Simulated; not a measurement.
A 3-atom cell of CaC2 (R-3m) from a materials database, relaxed with r2SCAN, was run in a PAW code under altered settings. All numbers are computed, without spin polarisation but where a row says otherwise.

```
CELL_PARAMETERS angstrom
1.93100 1.11486 3.92775
-1.93100 1.11486 3.92775
0.00000 -2.22973 3.92775
ATOMIC_POSITIONS crystal
Ca 0.00000 0.00000 0.00000
C 0.55285 0.55285 0.55285
C 0.44715 0.44715 0.44715
```

The base run's other keys:
```yaml
kpoints:
  mp_grid: { grid: [4, 4, 4] }
hamiltonian:
  xc: hse06
scf:
  occupations: { method: fixed }
  n_extra_bands: 4
```

It takes 13 iterations with 997 plane waves at 420 eV and 13 k points, and leaves a mean stress of -0.19 GPa. The gap over this mesh is 4.065 eV. It ran on 4 threads of Arm Neoverse N1, on a shared host.

Outcomes, with energy and stress as changes against the base:
```tsv
setting	outcome	ΔF (meV/atom)	Δ mean stress (GPa)	gap on the mesh (eV)	iterations	wall time
PBE hybrid, exx coeff 1.0, omega 0.1 1/Å	converged	–	-4.6	9.398	21	13 s
PBE hybrid, exx coeff 0.15, omega 0.2078 1/Å	converged	–	+0.6	3.507	12	8.8 s
PBE hybrid, exx coeff 0.5, unscreened	converged	–	-1.6	7.005	18	11 s
basis.ecutwfc: 250	converged, warned	+362	+0.8	4.037	15	4.9 s
```
A dash marks a value that wasn't obtained or can't be compared. Stress is positive in compression. The base took 9.6 s.

- PBE hybrid, exx coeff 1.0, omega 0.1 1/Å. That is 100 % exact exchange, screened with ω = 0.1 1/Å, against HSE06's 25 % screened at 0.208 1/Å. The mean stress moves by -4.6 GPa (single components by up to 12.4) and the gap on the mesh by +5.334 eV (to 9.398). Totals of different functionals aren't comparable. The program warns that on this mesh the truncation of the exchange isn't bounded, so part of the change can be an error of the mesh.
- PBE hybrid, exx coeff 0.15, omega 0.2078 1/Å. That is 15 % exact exchange, screened with ω = 0.2078 1/Å, against HSE06's 25 % screened at 0.208 1/Å. The mean stress moves by +0.6 GPa (single components by up to 1.7) and the gap on the mesh by -0.558 eV (to 3.507). Totals of different functionals aren't comparable.
- PBE hybrid, exx coeff 0.5, unscreened. That is 50 % exact exchange, at all ranges, against HSE06's 25 % screened at 0.208 1/Å. The mean stress moves by -1.6 GPa (single components by up to 4.5) and the gap on the mesh by +2.940 eV (to 7.005). Totals of different functionals aren't comparable.
- basis.ecutwfc: 250. 455 plane waves in place of 997. The free energy moves by +362 meV an atom, the mean stress by +0.8 GPa (single components by up to 2.8) and the gap on the mesh by -0.027 eV (to 4.037). The basis is too small: these are errors of the cutoff. Warned: cutoff below recommended.

The stress of a hybrid is loosely converged in these runs.

The meshes of the hybrids are coarse, so their gaps aren't converged to the digits shown.
